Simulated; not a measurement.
# ZrO2 (P2_1/c): notebook

One crystal, ZrO2, is run at these levels: PBEsol, revPBE+D4; tasks: band structure, single point, equation of state.

Everything below comes from runs of the program. Logs are shortened: lines on timing, memory, paths and dates and some standing lists are left out, and cuts for length are marked.

**The experiment to reproduce.**

From “The Role of Oxygen Vacancies in Phase Transition and the Optical Absorption Properties within Nanocrystalline ZrO2”, 2024, pmc:11173411, for a bulk crystal of ZrO2: band gap 5.83 eV (direct).

The runs below are set against these values where they give the same quantity.

## (1) Starting point

Symmetry: P2_1/c, No. 14, monoclinic system. Conventional cell: a = 5.149 Å, b = 5.202 Å, c = 5.323 Å, α = 90.00°, β = 99.16°, γ = 90.00°. Zr (site symmetry 1) is surrounded by 7 O at 2.05 to 2.27 Å. Around O (site symmetry 1) lie 3 Zr at 2.05 to 2.16 Å. Around O (site symmetry 1) lie 4 Zr at 2.15 to 2.27 Å.

## (2) Band structure, PBEsol

input.yaml reads:

```yaml
crystal:
  lattice:
    - [5.1487, 0.0, 0.0]
    - [0.0, 5.2023, 0.0]
    - [-0.8477618041, 0.0, 5.2551587544]
  atoms:
    - { symbol: Zr, position: [0.2762, 0.4603, 0.709] }
    - { symbol: Zr, position: [0.7238, 0.9603, 0.791] }
    - { symbol: Zr, position: [0.7238, 0.5397, 0.291] }
    - { symbol: Zr, position: [0.2762, 0.0397, 0.209] }
    - { symbol: O, position: [0.0694, 0.1685, 0.8463] }
    - { symbol: O, position: [0.9306, 0.6685, 0.6537] }
    - { symbol: O, position: [0.9306, 0.8315, 0.1537] }
    - { symbol: O, position: [0.0694, 0.3315, 0.3463] }
    - { symbol: O, position: [0.449, 0.7441, 0.9792] }
    - { symbol: O, position: [0.551, 0.2441, 0.5208] }
    - { symbol: O, position: [0.551, 0.2559, 0.0208] }
    - { symbol: O, position: [0.449, 0.7559, 0.4792] }
hamiltonian:
  xc: pbesol
  pseudopotentials: { kind: paw }
kpoints:
  mp_grid: { grid: [5, 5, 5] }
  band_path:
    path:
      - [[0.0, 0.0, 0.0], [0.0, 0.0, 0.5], [-0.433986103, 0.0, 0.5714582014], [-0.5, 0.0, 0.5], [-0.5, 0.5, 0.5], [-0.566013897, 0.5, 0.4285417986], [-0.5, 0.5, 0.0], [-0.5, 0.0, 0.0], [-0.566013897, 0.0, 0.4285417986]]
      - [[-0.433986103, 0.5, 0.5714582014], [0.0, 0.5, 0.5], [0.0, 0.5, 0.0]]
      - [[0.0, 0.0, 0.5], [0.0, 0.5, 0.5]]
    npoints: 10
scf:
  occupations: { method: fermi_dirac, width: 0.05 }
  n_extra_bands: 30
output:
  forces: true
  stress: true
  eigenvalues: true
  fatbands: true
  write_density: true
  write_potential: true
  elf: true
  volumetric_format: npy
```

Potentials or basis: built-in PAW.

Run with:

```bash
$ dft run input.yaml --threads 2 --pin off --max-ram 5120MiB --backend cpu --events-out ev --progress --plain --runs-dir out
```

What it wrote:

```text
Warning: RAYON_NUM_THREADS=2 ignored (pool sized by the plan → 2); use --threads N
scf.n_extra_bands = 30 over 48 filled bands (N_el = 96.0): the run solves 78 bands
Engine: dft, x86_64-unknown-linux-gnu
Pseudopotentials: kind: paw
Pseudopotential: Zr, paw, valence charge 12, recommended cutoff 420 eV (normal), Zr.paw
Pseudopotential: O, paw, valence charge 6, recommended cutoff 420 eV (normal), O.paw
Functional definition: PBEsol
  exchange = pbesol_x
  correlation = pbesol_c
Crystal: 12 atoms, lattice volume = 140.760 Å³
Basis set: ecut = 420 eV, 2755 PW (Γ), exchange–correlation on 72×72×72 points (8 copies of the dense FFT grid, shifted against one another)
Bands: 78, of which v1, the nominal top of the filled ones, is band 48 counted from 1 (47 counted from 0)
Symmetry: 4 space group operations
Space group: P21/c (ITA 14), of the structure as read, at distance tolerance 5.2e-5 Å
k-points: 39 of 125
Non-local potential: Zr, projectors of the file, l = 0: 3, l = 1: 2, l = 2: 2, l = 3: 2
Non-local potential: O, projectors of the file, l = 0: 2, l = 1: 2, l = 2: 1
PAW form: soft (Blöchl's): semilocal exchange-correlation on the pseudo side does not see the compensation charge
PAW frozen core: Zr, regenerated for the run's functional, and the local potential with it (the file was generated under x = pbe(κ = 0.804, μ = 0.2195149727645171), c = pbe(β = 0.06672455060314922))
PAW frozen core: O, regenerated for the run's functional, and the local potential with it (the file was generated under x = pbe(κ = 0.804, μ = 0.2195149727645171), c = pbe(β = 0.06672455060314922))
PAW one-centre angular grid: Zr, 590 points (default); XC on 64 Gauss nodes
PAW one-centre angular grid: O, 110 points (default); XC on 64 Gauss nodes
Initial density: superposition of atomic densities (neutral atoms: chi_scale 0, normalization atom), corrected by the library's trained network
Initial wavefunctions: pseudopotential atomic-orbital guess
Functional: x = pbesol(κ = 0.804, μ = 0.12345679012345678), c = pbesol(β = 0.046)
SCF iter   1: F=—  HF=-21023.161842 eV  |F-HF|=—  |Δ(HF+E_count)|=         —  Δρ=1.84e-2  dr2=3.90e-1  ethr=1.77e-3  ⟨swp⟩=5.1  Hψ=12148  notcnv=0  defer=444
preconditioner: auto → Resta (q_TF=auto, 2.560 Å⁻¹)  ε∞=3.2  [insulator: Δε(μ)=3.436 eV  Ē_g=19.826 eV  σ=0.050 eV  W_gap=1.00  n_scr=34 (ndim 8)  ℏωp=29.4 eV  f_vac=0.028  D(μ)=0.00/eV (n_scr^D=0)  ε∞_Penn≈3.2]
SCF iter   2: F=—  HF=-21023.076229 eV  |F-HF|=—  |Δ(HF+E_count)|=   8.56e-2  Δρ=5.64e-3  dr2=3.12e-2  ethr=4.06e-4  ⟨swp⟩=2.0  Hψ=4340  notcnv=0  defer=938
SCF iter   3: F=—  HF=-21023.069624 eV  |F-HF|=—  |Δ(HF+E_count)|=   6.60e-3  Δρ=1.78e-3  dr2=2.57e-3  ethr=3.25e-5  ⟨swp⟩=2.0  Hψ=3359  notcnv=0  defer=938
SCF iter   4: F=—  HF=-21023.069870 eV  |F-HF|=—  |Δ(HF+E_count)|=   2.46e-4  Δρ=4.62e-4  dr2=2.81e-4  ethr=2.68e-6  ⟨swp⟩=2.0  Hψ=3642  notcnv=0  defer=938
SCF iter   5: F=—  HF=-21023.069853 eV  |F-HF|=—  |Δ(HF+E_count)|=   1.71e-5  Δρ=1.92e-4  dr2=4.89e-5  ethr=2.93e-7  ⟨swp⟩=2.0  Hψ=3352  notcnv=0  defer=938
SCF iter   6: F=—  HF=-21023.069851 eV  |F-HF|=—  |Δ(HF+E_count)|=   2.52e-6  Δρ=4.50e-5  dr2=2.47e-6  ethr=5.09e-8  ⟨swp⟩=2.0  Hψ=3185  notcnv=0  defer=938
SCF iter   7: F=-21023.069853 eV  HF=-21023.069853 eV  |F-HF|=8.38e-8  |Δ(HF+E_count)|=   2.03e-6  Δρ=7.28e-6  dr2=9.29e-8  ethr=1.04e-10  ⟨swp⟩=13.4  Hψ=22703  notcnv=0
SCF 1 converged in 7 iterations: F = -21023.069853 eV  dr2 = 9.29e-8
NSCF: frozen V_eff on 113 k-points
SCF converged after 7 iterations
Free energy (F): -21023.069853 eV
Harris-Foulkes:  -21023.069853 eV  (|F-HF|=8.38e-8)
Internal energy: -21023.069853 eV  (E = F + TS)
E sigma→0 (E₀):  -21023.069853 eV
Fermi energy:    12.197961 eV
--- Per-component energies (eV) ---
  E_band       = -372.588183
  E_kinetic    = 2743.057498
  E_local      = -5073.758255  (includes V_loc(G=0)·N_el)
  E_nonlocal   = 694.710188
  E_hartree    = 1694.201536
  E_xc         = -1233.028836
  E_vxc        = -1520.240958  (∫ρ·V_xc dr)
  E_paw        = -12814.026734  (= ΣΔE_a)
  E_vpaw       = -604.790657  (= ΣTr[D̂ρ^β])
  E_aug_tail   = 0.019856  (compensation charges beyond the density's cutoff)
  E_ewald      = -7035.190292
  E_core_change = 0.945185  (= ΣΔE_core)
  E_smearing   = -0.000000  (= −TS)
  E_closure    = 0.000000  (closes the sum)
  Σ components = -21023.069853   (vs F -21023.069853, Δ=0.00e0)
--- Forces (eV/Å), atoms counted from 1 ---
  atom   1  Zr     0.00851376    -0.14928315     0.04073757
  atom   2  Zr    -0.00851376    -0.14928315    -0.04073757
  atom   3  Zr    -0.00851376     0.14928315    -0.04073757
  atom   4  Zr     0.00851376     0.14928315     0.04073757
  atom   5  O     -0.03750163    -0.00678649    -0.01803552
  atom   6  O      0.03750163    -0.00678649     0.01803552
  atom   7  O      0.03750163     0.00678649     0.01803552
  atom   8  O     -0.03750163     0.00678649    -0.01803552
  atom   9  O      0.03600990    -0.10075837    -0.02775208
  atom  10  O     -0.03600990    -0.10075837     0.02775208
  atom  11  O     -0.03600990     0.10075837     0.02775208
  atom  12  O      0.03600990     0.10075837    -0.02775208
  max |Σ_I F_I| component: 2.78e-17 eV/Å
--- Stress (GPa, compression-positive) ---
       -1.926017       0.000000      -0.706108
        0.000000      -1.393700       0.000000
       -0.706108       0.000000      -2.065977
  P = ⅓ Tr σ = -1.7952 GPa (-17.952 kbar)
--- Band table (eV; the first three rows and the last of 39) ---
  k-point 0: bands = ["-37.0083", "-36.9450", "-36.9365", "-36.9364", "-15.7136", "-15.6525", "-15.6430", "-15.2917", "-15.2103", "-15.1554", "-15.0932", "-15.0601", "-15.0239", "-14.9853", "-14.9457", "-14.8664", "-7.1638", "-6.1628", "-5.9957", "-5.9032", "-5.3297", "-5.2470", "-5.0303", "-4.9243", "5.2881", "5.2887", "5.7781", "5.9034", "5.9263", "6.2680", "7.1390", "7.3052", "7.5636", "7.7602", "7.8213", "7.8684", "8.4803", "8.5249", "8.5762", "8.6185", "8.7339", "9.1858", "9.2787", "9.5582", "9.7884", "9.8849", "10.1724", "10.3862", "14.3516", "14.7131", "14.9908", "15.2635", "15.3541", "15.7524", "15.8502", "16.1705", "16.2205", "16.7305", "16.7552", "16.9045", "17.1292", "17.3473", "17.7173", "18.4296", "18.4557", "18.7792", "19.5419", "19.7156", "20.1566", "22.2808", "22.5434", "22.6616", "23.4838", "23.6806", "24.6063", "24.7420", "25.0046", "25.1889"]
  k-point 1: bands = ["-37.0022", "-36.9504", "-36.9371", "-36.9366", "-15.6760", "-15.6163", "-15.5840", "-15.3360", "-15.2694", "-15.1211", "-15.0878", "-15.0838", "-15.0282", "-14.9837", "-14.9549", "-14.9292", "-7.0024", "-6.1152", "-5.9785", "-5.8795", "-5.3860", "-5.3125", "-5.1191", "-4.9683", "5.3851", "5.4797", "5.8641", "6.0128", "6.1749", "6.4037", "7.0034", "7.2585", "7.3841", "7.6500", "7.8145", "7.9954", "8.1465", "8.3956", "8.4711", "8.7497", "8.8391", "8.9928", "9.1935", "9.5563", "9.6970", "9.8400", "10.0492", "10.2294", "14.4039", "14.7216", "14.7991", "15.2376", "15.5835", "15.7551", "16.0495", "16.1291", "16.3731", "16.5039", "16.9199", "17.1678", "17.2997", "17.5096", "17.7228", "18.4006", "18.4304", "18.8547", "19.3309", "19.7578", "20.0527", "21.3881", "22.7259", "22.9812", "23.7164", "23.7499", "24.4186", "25.0184", "25.2381", "25.3365"]
  k-point 2: bands = ["-36.9860", "-36.9661", "-36.9373", "-36.9370", "-15.5701", "-15.5278", "-15.4636", "-15.4111", "-15.3793", "-15.2016", "-15.0721", "-15.0629", "-15.0510", "-15.0232", "-14.9802", "-14.9746", "-6.5885", "-6.1116", "-6.0045", "-5.9386", "-5.4095", "-5.3022", "-5.2981", "-5.1166", "5.6595", "5.8957", "6.0271", "6.2422", "6.6912", "6.7079", "6.8503", "6.9005", "7.0022", "7.6145", "7.6592", "7.7716", "7.9114", "8.2552", "8.3007", "8.7465", "8.7830", "8.9995", "9.0656", "9.4926", "9.6628", "9.7287", "9.8608", "9.9825", "14.5196", "14.6573", "14.8149", "14.9830", "15.7870", "15.8066", "16.2641", "16.3107", "16.3901", "16.4281", "17.0307", "17.2351", "17.7931", "17.8475", "18.0599", "18.3345", "18.3942", "18.8401", "19.1602", "19.7365", "19.9186", "20.2089", "22.9905", "23.3903", "23.6480", "24.1439", "24.2565", "24.7949", "25.4543", "25.6828"]
  k-point 38: bands = ["-36.9755", "-36.9651", "-36.9445", "-36.9410", "-15.6477", "-15.6132", "-15.5415", "-15.4730", "-15.2666", "-15.1629", "-15.0922", "-15.0544", "-15.0009", "-14.9815", "-14.9500", "-14.9273", "-6.5014", "-6.2654", "-6.0141", "-5.9615", "-5.4088", "-5.3700", "-5.1179", "-5.0972", "5.8500", "6.0078", "6.2207", "6.2447", "6.3862", "6.6236", "6.7824", "6.8193", "7.2322", "7.5895", "7.7362", "8.0348", "8.0943", "8.1703", "8.5199", "8.7554", "8.8209", "9.0896", "9.1725", "9.1863", "9.4495", "9.5101", "9.6241", "9.7421", "14.4825", "14.6106", "14.8828", "15.1216", "15.5891", "15.6364", "15.7817", "15.9121", "16.1595", "16.3732", "16.9391", "17.2049", "17.5276", "17.6104", "18.2546", "18.7442", "18.9360", "19.1830", "19.5086", "19.7425", "20.4939", "21.0971", "21.4467", "21.8436", "23.1263", "23.3825", "24.0669", "24.4392", "26.1207", "26.3205"]
```

Wall time 25 s (2 threads of Intel Xeon 6975P-C (Granite Rapids), shared host); peak memory 1.1 GiB.

What came out:

```yaml
Free_energy: -21023.0699 eV
Pressure: -1.8 GPa
Largest_force: 0.155 eV/Å
Band_gap_on_the_k_mesh: 3.62 eV, indirect (least direct gap 3.67 eV)
Band_gap_along_the_path: 3.60 eV, indirect (least direct gap 3.65 eV)
```

Forces on the atoms (eV/Å):
```
Zr   0.009 -0.149  0.041
Zr  -0.009 -0.149 -0.041
Zr  -0.009  0.149 -0.041
Zr   0.009  0.149  0.041
O   -0.038 -0.007 -0.018
O    0.038 -0.007  0.018
O    0.038  0.007  0.018
O   -0.038  0.007 -0.018
O    0.036 -0.101 -0.028
O   -0.036 -0.101  0.028
O   -0.036  0.101  0.028
O    0.036  0.101 -0.028
```

Levels at the corners of the path, in eV from the valence-band top:
| point | band 45 | band 46 | band 47 | band 48 | band 49 | band 50 | band 51 | band 52 |
| --- | --- | --- | --- | --- | --- | --- | --- | --- |
| Γ | -0.60 | -0.50 | -0.21 | 0.00 | 3.97 | 4.33 | 4.60 | 4.88 |
| Y | -0.76 | -0.76 | -0.47 | -0.47 | 4.21 | 4.21 | 4.50 | 4.50 |
| H | -1.01 | -0.73 | -0.63 | -0.34 | 3.73 | 3.89 | 4.79 | 4.85 |
| C | -0.94 | -0.94 | -0.48 | -0.48 | 3.80 | 3.80 | 4.85 | 4.85 |
| E | -1.01 | -1.01 | -0.70 | -0.70 | 4.03 | 4.03 | 4.57 | 4.57 |
| M1 | -1.00 | -1.00 | -0.68 | -0.68 | 4.05 | 4.05 | 4.60 | 4.60 |
| A | -0.93 | -0.93 | -0.57 | -0.57 | 4.24 | 4.24 | 4.57 | 4.57 |
| X | -0.72 | -0.56 | -0.42 | -0.07 | 3.60 | 4.49 | 4.53 | 4.71 |
| H1 | -1.01 | -0.73 | -0.63 | -0.34 | 3.73 | 3.89 | 4.79 | 4.85 |
| M | -1.00 | -1.00 | -0.68 | -0.68 | 4.05 | 4.05 | 4.60 | 4.60 |
| D | -0.89 | -0.89 | -0.65 | -0.65 | 4.31 | 4.31 | 4.47 | 4.47 |
| Z | -0.83 | -0.83 | -0.43 | -0.43 | 4.46 | 4.46 | 4.85 | 4.85 |
| Y | -0.76 | -0.76 | -0.47 | -0.47 | 4.21 | 4.21 | 4.50 | 4.50 |
| D | -0.89 | -0.89 | -0.65 | -0.65 | 4.31 | 4.31 | 4.47 | 4.47 |

Caveat: the pressure holds a Pulay correction of +0.7 GPa for the finite cutoff; the PAW data sets come from PBE, with cores solved anew for the run's functional, which leaves a small shift of forces and pressure.

(Continued in part 2 of 2.)
